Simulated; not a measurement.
# Band table of CaSi$_{2}$

```
Ca Si
1.0
     3.85000    0.00000    0.00000
    -1.92500    3.33420    0.00000
     0.00000    0.00000    5.20000
Ca Si
1 2
Direct
  0.00000 0.00000 0.00000
  0.33333 0.66667 0.40000
  0.66667 0.33333 0.60000
```

Atoms are numbered in the order listed.

The cell is COD entry 1536814, as deposited and not checked against the literature; nothing was relaxed.

All numbers below come from an electronic-structure code, DFT, PBE, all-electron LAPW, scalar-relativistic.

Numerical set-up: a Γ-centred 12×12×8 k mesh, Fermi–Dirac smearing of 0.05 eV, basis error target 1 meV/atom, no spin polarisation.

Path points, in fractions of the reciprocal vectors: Γ (0.000, 0.000, 0.000), M (0.500, 0.000, 0.000), K (0.333, 0.333, 0.000), A (0.000, 0.000, 0.500), L (0.500, 0.000, 0.500), H (0.333, 0.333, 0.500). Levels in eV from the Fermi level; bands 16 to 22, counted from the lowest band of the run. The gap is zero.

```
# k(1/Å) point b16 b17 b18 b19 b20 b21 b22
0.000 Γ -11.44 -4.74 -2.69 -1.13 -1.13 1.73 2.32
0.118 - -11.39 -4.74 -2.64 -1.50 -1.21 1.88 2.09
0.236 - -11.25 -4.74 -2.48 -2.27 -1.42 1.36 2.23
0.353 - -11.01 -4.84 -3.04 -2.23 -1.69 0.86 2.13
0.471 - -10.68 -5.20 -3.52 -1.95 -1.92 0.47 1.60
0.589 - -10.27 -5.86 -3.62 -2.18 -1.63 0.23 1.04
0.707 - -9.79 -6.62 -3.56 -2.35 -1.41 0.12 0.65
0.824 - -9.30 -7.31 -3.48 -2.46 -1.30 -0.05 0.62
0.942 M -9.02 -7.65 -3.44 -2.49 -1.27 -0.15 0.72
1.010 - -9.01 -7.65 -3.45 -2.61 -1.29 -0.02 0.78
1.078 - -8.96 -7.63 -3.54 -2.85 -1.37 0.25 1.02
1.146 - -8.88 -7.62 -3.78 -2.97 -1.48 0.48 1.17
1.214 - -8.77 -7.61 -4.14 -2.95 -1.63 0.65 1.13
1.282 - -8.64 -7.63 -4.50 -2.86 -1.80 0.80 1.10
1.350 - -8.47 -7.70 -4.78 -2.72 -1.98 0.94 1.08
1.418 - -8.27 -7.83 -4.96 -2.56 -2.18 1.03 1.07
1.486 K -8.04 -8.04 -5.02 -2.37 -2.37 1.07 1.07
1.622 - -8.62 -7.50 -4.82 -2.75 -1.97 0.92 1.10
1.758 - -9.27 -6.86 -4.35 -3.09 -1.61 0.66 1.21
1.894 - -9.89 -6.14 -3.71 -3.34 -1.50 0.63 1.37
2.030 - -10.43 -5.43 -3.43 -2.98 -1.73 0.94 1.58
2.166 - -10.87 -4.93 -3.17 -2.25 -2.08 1.25 1.82
2.302 - -11.18 -4.76 -2.46 -2.41 -1.63 1.47 2.04
2.438 - -11.38 -4.74 -2.62 -1.60 -1.25 1.89 2.07
2.574 Γ -11.44 -4.74 -2.69 -1.13 -1.13 1.73 2.32
2.650 - -11.43 -4.86 -2.54 -1.12 -1.12 1.74 2.18
2.725 - -11.40 -5.13 -2.18 -1.10 -1.10 1.75 1.93
2.801 - -11.36 -5.45 -1.70 -1.05 -1.05 1.67 1.67
2.876 - -11.31 -5.76 -1.16 -0.99 -0.99 1.44 1.44
2.952 - -11.25 -6.03 -0.93 -0.93 -0.60 1.25 1.25
3.027 - -11.20 -6.24 -0.87 -0.87 -0.03 1.10 1.10
3.103 - -11.17 -6.37 -0.83 -0.83 0.53 1.00 1.00
3.178 A -11.16 -6.41 -0.81 -0.81 0.96 0.96 1.03
3.296 - -11.11 -6.37 -1.30 -0.97 0.55 1.13 1.18
3.414 - -10.99 -6.23 -2.24 -1.32 0.07 1.31 1.47
3.532 - -10.77 -6.03 -3.22 -1.69 -0.43 1.42 1.52
3.649 - -10.48 -5.84 -4.07 -2.04 -0.95 1.21 1.70
3.767 - -10.11 -5.95 -4.48 -2.31 -1.48 0.99 1.76
3.885 - -9.69 -6.50 -4.29 -2.52 -2.02 0.82 1.60
4.003 - -9.27 -7.08 -3.87 -2.64 -2.54 0.72 1.43
4.121 L -9.06 -7.36 -3.58 -2.86 -2.68 0.68 1.36
4.189 - -9.04 -7.36 -3.59 -2.85 -2.77 0.82 1.33
4.257 - -9.00 -7.37 -3.62 -2.98 -2.82 1.18 1.25
4.325 - -8.92 -7.39 -3.74 -3.15 -2.77 1.09 1.65
4.393 - -8.80 -7.43 -3.97 -3.19 -2.71 0.87 2.11
4.461 - -8.66 -7.51 -4.24 -3.14 -2.66 0.62 2.16
4.529 - -8.48 -7.63 -4.45 -3.05 -2.64 0.40 2.22
4.597 - -8.27 -7.81 -4.58 -2.94 -2.68 0.24 2.29
4.665 H -8.04 -8.04 -4.62 -2.80 -2.80 0.19 2.37
4.801 - -8.60 -7.48 -4.47 -3.22 -2.45 0.39 2.24
4.937 - -9.20 -6.83 -4.10 -3.77 -2.03 0.85 2.18
5.073 - -9.77 -6.17 -4.23 -3.57 -1.55 1.35 2.18
5.209 - -10.25 -5.79 -4.22 -2.94 -1.02 1.61 1.85
5.345 - -10.64 -5.92 -3.51 -2.26 -0.48 1.48 1.60
5.481 - -10.93 -6.17 -2.49 -1.58 0.04 1.26 1.39
5.617 - -11.10 -6.35 -1.42 -1.04 0.51 1.09 1.21
5.753 A -11.16 -6.41 -0.81 -0.81 0.96 0.96 1.03
```

Timing: the run behind this (3 atoms in its input) took 38 s of wall time on one thread (processor not recorded). The program was a development build.
